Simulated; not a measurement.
## GaN (P6_3mc)

Method: DFT r2SCAN, scalar-relativistic, plane waves, PAW.

Settings: cutoff 500 eV, Γ-centred mesh 12×12×6 on the computed 4-atom cell, Gaussian smearing of 0.02 eV; no spin polarisation.

The structure is relaxed at this level of theory with its symmetry kept.

```cif
data_structure
_symmetry_space_group_name_H-M 'P6_3mc'
_symmetry_Int_Tables_number 186
_cell_length_a 3.1831
_cell_length_b 3.1831
_cell_length_c 5.1836
_cell_angle_alpha 90.000
_cell_angle_beta 90.000
_cell_angle_gamma 120.000
_cell_volume 45.48
loop_
_atom_site_label
_atom_site_type_symbol
_atom_site_symmetry_multiplicity
_atom_site_Wyckoff_symbol
_atom_site_fract_x
_atom_site_fract_y
_atom_site_fract_z
_atom_site_occupancy
Ga1 Ga 2 b 0.33333 0.66667 0.99911 1
N1 N 2 b 0.33333 0.66667 0.37589 1
```

| Property | Result |
| --- | --- |
| Space group | P6_3mc (No. 186) |
| Volume per atom | 76.7 bohr³ |
| Formation energy from the elements' standard states (uncorrected) | -0.654 eV/atom |
| Generalised Kohn–Sham band gap | 2.35 eV, direct at Γ |
| Löwdin character of the top 1 eV of the valence band | N 2p 88 %, Ga 4p 7 % |
| Löwdin character of the lowest 1 eV of the conduction band | N 2s 38 %, Ga 4s 37 %, N 2p 15 %, Ga 4p 9 % |
| Electron masses at the edge by Cartesian direction of the standard setting (m_e; degenerate bands sorted by energy; no spin-orbit coupling) | x: 0.19; y: 0.19; z: 0.17 |
| Hole masses at the edge by Cartesian direction of the standard setting (m_e; degenerate bands sorted by energy; no spin-orbit coupling) | x: 2.2, 0.19; y: 2.2, 0.19; z: 2.0, 2.0 |
| Bulk modulus | 197 GPa |
| Its pressure derivative | 4.3 |
| Bader charges (e) | Ga (2 in the cell) 1.66, N (2 in the cell) -1.66 |

Timing: 9 of the runs behind this (inputs of 2 to 4 atoms) took 16 s to 1.8 min of wall time each (median 40 s), on one thread of AMD EPYC 7R43 (Zen 3), where recorded. Of these: r2SCAN fixed-volume relaxation (4 runs), 33 to 40 s each; r2SCAN single point, 1.7 min; r2SCAN cell relaxation, 1.8 min. The times give a sense of scale, and aren't a controlled comparison. Some hosts were shared, so the times are rough. The program was a development build.
